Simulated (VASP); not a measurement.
# CsBr (Pm-3m) in VASP: further runs, part 2 of 2

VASP 6.6.1. The steps go on from the part before.

## (3) Single point, HSE06, non-collinear spin, zero start, spin-orbit coupling

POSCAR reads:

```
CsBr
1.0
    4.3256222200      0.0000000000      0.0000000000
    0.0000000000      4.3256222200      0.0000000000
    0.0000000000      0.0000000000      4.3256222200
Cs Br
1 1
Direct
    0.0000000000      0.0000000000      0.0000000000
    0.5000000000      0.5000000000      0.5000000000
```

INCAR.step1 reads:

```
SYSTEM = CsBr
PREC     = Accurate       ! precision mode
ENCUT    = 520            ! plane-wave cutoff, eV
EDIFF    = 1E-5           ! SCF threshold, eV
ISMEAR   = 0              ! smearing method
SIGMA    = 0.02           ! smearing width, eV
LREAL    = .FALSE.        ! projectors in reciprocal space
LASPH    = .TRUE.         ! aspherical terms in the spheres
NELM     = 150            ! most SCF steps
ALGO     = Normal         ! electronic algorithm
ISIF     = 2              ! what is computed and relaxed
LWAVE    = .TRUE.         ! write WAVECAR
LCHARG   = .FALSE.        ! write CHGCAR
MAGMOM   = 0 0 0 0 0 0    ! initial moments
LORBIT   = 11             ! projections on sites
LSORBIT  = .TRUE.         ! spin-orbit coupling
GGA_COMPAT= .FALSE.      
LORBMOM  = .TRUE.       
GGA      = PE             ! functional
NBANDS   = 28             ! bands
LUSENCCL = .FALSE.
```

INCAR.step2 reads:

```
SYSTEM = CsBr
PREC     = Accurate       ! precision mode
ENCUT    = 520            ! plane-wave cutoff, eV
EDIFF    = 1E-6           ! SCF threshold, eV
ISMEAR   = 0              ! smearing method
SIGMA    = 0.02           ! smearing width, eV
LREAL    = .FALSE.        ! projectors in reciprocal space
LASPH    = .TRUE.         ! aspherical terms in the spheres
NELM     = 150            ! most SCF steps
ALGO     = Normal         ! electronic algorithm
ISIF     = 2              ! what is computed and relaxed
LWAVE    = .FALSE.        ! write WAVECAR
LCHARG   = .FALSE.        ! write CHGCAR
MAGMOM   = 0 0 0 0 0 0    ! initial moments
LORBIT   = 11             ! projections on sites
LSORBIT  = .TRUE.         ! spin-orbit coupling
GGA_COMPAT= .FALSE.      
LORBMOM  = .TRUE.       
GGA      = PE             ! functional
LHFCALC  = .TRUE.         ! exact exchange
HFSCREEN = 0.2079         ! screening, 1/A
PRECFOCK = Normal       
ISTART   = 1            
NBANDS   = 28             ! bands
LUSENCCL = .FALSE.
```

KPOINTS reads:

```
Automatic mesh
0
G
  4 4 4
  0 0 0
```

Potentials or basis: VASP PAW PBE potentials, release 64 (Cs_sv, Br).

On the command line:

```
cat potpaw_PBE.64/Cs_sv/POTCAR potpaw_PBE.64/Br/POTCAR > POTCAR
cp INCAR.step1 INCAR
mpirun -np 1 vasp_ncl > vasp.out
cp INCAR.step2 INCAR
mpirun -np 1 vasp_ncl > vasp.out
```

OUTCAR:

```text
SYSTEM = CsBr
   PREC = Accurate
   ENCUT = 520
   EDIFF = 1E-6
   ISMEAR = 0
   LREAL = .FALSE.
   LASPH = .TRUE.
   NELM = 150
   ISIF = 2
   LORBIT = 11
   LSORBIT = .TRUE.
   GGA = PE
   LHFCALC = .TRUE.
   HFSCREEN = 0.2079
   PRECFOCK = Normal
   ISTART = 1

 ion  position               nearest neighbor table
   1  0.000  0.000  0.000-
   2  0.500  0.500  0.500-

  LATTYP: Found a simple cubic cell.
 ALAT       =     4.3256222200

  Lattice vectors:

 A1 = (   4.3256222200,   0.0000000000,   0.0000000000)
 A2 = (   0.0000000000,   4.3256222200,   0.0000000000)
 A3 = (   0.0000000000,   0.0000000000,   4.3256222200)

Analysis of symmetry for initial positions (statically):
=====================================================================
 Subroutine PRICEL returns:
 Original cell was already a primitive cell.

 Routine SETGRP: Setting up the symmetry group for a
 simple cubic supercell.

 Subroutine GETGRP returns: Found 48 space group operations
 (whereof 48 operations were pure point group operations)
 out of a pool of 48 trial point group operations.

The static configuration has the point symmetry O_h .

Analysis of symmetry for dynamics (positions and initial velocities):
=====================================================================
 Subroutine PRICEL returns:
 Original cell was already a primitive cell.

 Routine SETGRP: Setting up the symmetry group for a
 simple cubic supercell.

 Subroutine GETGRP returns: Found 48 space group operations
 (whereof 48 operations were pure point group operations)
 out of a pool of 48 trial point group operations.

The dynamic configuration has the point symmetry O_h .

Analysis of structural, dynamic, and magnetic symmetry:
=====================================================================
[... 506 lines left out ...]
  2        -0.000   0.000  -0.000
 ----------------------------------------
            0.000   0.000   0.000

 orbital moment (y)

 # of ion     p       d       tot
 ----------------------------------------
  1         0.000  -0.000   0.000
  2        -0.000   0.000  -0.000
 ----------------------------------------
            0.000  -0.000   0.000

 orbital moment (z)

 # of ion     p       d       tot
 ----------------------------------------
  1        -0.000   0.000  -0.000
  2        -0.000   0.000  -0.000
 ----------------------------------------
           -0.000   0.000  -0.000

 Spin-Orbit-Coupling matrix elements

 Ion:    1  E_soc:     -0.3156712
 l=   1
     0.0000000    -0.0525783    -0.0525783
    -0.0525783     0.0000000    -0.0525783
    -0.0525783    -0.0525783     0.0000000
 l=   2
     0.0000000    -0.0000113     0.0000000    -0.0000113    -0.0000223
    -0.0000113     0.0000000    -0.0000167    -0.0000113    -0.0000056
     0.0000000    -0.0000167     0.0000000    -0.0000167     0.0000000
    -0.0000113    -0.0000113    -0.0000167     0.0000000    -0.0000056
    -0.0000223    -0.0000056     0.0000000    -0.0000056     0.0000000
 l=   3
     0.0000000     0.0000000     0.0000000     0.0000000     0.0000000     0.0000000     0.0000000
     0.0000000     0.0000000     0.0000000     0.0000000     0.0000000     0.0000000     0.0000000
     0.0000000     0.0000000     0.0000000     0.0000000     0.0000000     0.0000000     0.0000000
     0.0000000     0.0000000     0.0000000     0.0000000     0.0000000     0.0000000     0.0000000
     0.0000000     0.0000000     0.0000000     0.0000000     0.0000000     0.0000000     0.0000000
     0.0000000     0.0000000     0.0000000     0.0000000     0.0000000     0.0000000     0.0000000
     0.0000000     0.0000000     0.0000000     0.0000000     0.0000000     0.0000000     0.0000000

 Ion:    2  E_soc:     -0.0508951
 l=   1
     0.0000000    -0.0084818    -0.0084818
    -0.0084818     0.0000000    -0.0084818
    -0.0084818    -0.0084818     0.0000000
 l=   2
     0.0000000    -0.0000002     0.0000000    -0.0000002    -0.0000004
    -0.0000002     0.0000000    -0.0000003    -0.0000002    -0.0000001
     0.0000000    -0.0000003     0.0000000    -0.0000003     0.0000000
    -0.0000002    -0.0000002    -0.0000003     0.0000000    -0.0000001
    -0.0000004    -0.0000001     0.0000000    -0.0000001     0.0000000
 l=   3
     0.0000000     0.0000000     0.0000000     0.0000000     0.0000000     0.0000000     0.0000000
     0.0000000     0.0000000     0.0000000     0.0000000     0.0000000     0.0000000     0.0000000
     0.0000000     0.0000000     0.0000000     0.0000000     0.0000000     0.0000000     0.0000000
     0.0000000     0.0000000     0.0000000     0.0000000     0.0000000     0.0000000     0.0000000
     0.0000000     0.0000000     0.0000000     0.0000000     0.0000000     0.0000000     0.0000000
     0.0000000     0.0000000     0.0000000     0.0000000     0.0000000     0.0000000     0.0000000
     0.0000000     0.0000000     0.0000000     0.0000000     0.0000000     0.0000000     0.0000000

 total charge

# of ion       s       p       d       tot
------------------------------------------
    1        2.144   4.740   0.024   6.908
    2        1.596   3.321   0.001   4.918
--------------------------------------------------
tot          3.740   8.061   0.026  11.827

 magnetization (x)

# of ion       s       p       d       tot
------------------------------------------
    1        0.000   0.000   0.000   0.000
    2        0.000   0.000  -0.000   0.000
--------------------------------------------------
tot          0.000   0.000  -0.000   0.000

 magnetization (y)

# of ion       s       p       d       tot
------------------------------------------
    1        0.000   0.000   0.000   0.000
    2        0.000   0.000   0.000   0.000
--------------------------------------------------
tot          0.000   0.000   0.000   0.000

 magnetization (z)

# of ion       s       p       d       tot
------------------------------------------
    1        0.000   0.000   0.000   0.000
    2       -0.000   0.000   0.000  -0.000
--------------------------------------------------
tot          0.000   0.000   0.000   0.000
```

OUTCAR.step1:

```text
SYSTEM = CsBr
   PREC = Accurate
   ENCUT = 520
   EDIFF = 1E-5
   ISMEAR = 0
   LREAL = .FALSE.
   LASPH = .TRUE.
   NELM = 150
   ISIF = 2
   LORBIT = 11
   LSORBIT = .TRUE.
[... 627 lines left out ...]
tot         -0.000   0.000  -0.000  -0.000

 magnetization (y)

# of ion       s       p       d       tot
------------------------------------------
    1       -0.000   0.000   0.000   0.000
    2        0.000   0.000  -0.000  -0.000
--------------------------------------------------
tot          0.000   0.000   0.000   0.000

 magnetization (z)

# of ion       s       p       d       tot
------------------------------------------
    1       -0.000   0.000   0.000   0.000
    2       -0.000   0.000   0.000   0.000
--------------------------------------------------
tot         -0.000   0.000   0.000   0.000
```

It took 3.1 min on 1 × NVIDIA H100 80GB with 1 thread of AMD EPYC 7R13 (Zen 3), shared host; peak memory 1.3 GiB.

What came out:

```
Free energy                                           : -7.1815 eV
Pressure                                              : 0.3 GPa
Net moment                                            : 0.00 μB per cell
Valence electrons inside the program's atomic spheres : Cs 6.91; Br 4.92
```

Moments on the atoms (μB; x, y, z):
```
Cs  0.00 0.00 0.00
Br  0.00 0.00 0.00
```

Caveat: the k points lie up to 0.36 Å⁻¹ apart; the PAW data sets were made with another functional, which shifts forces and pressure a little.
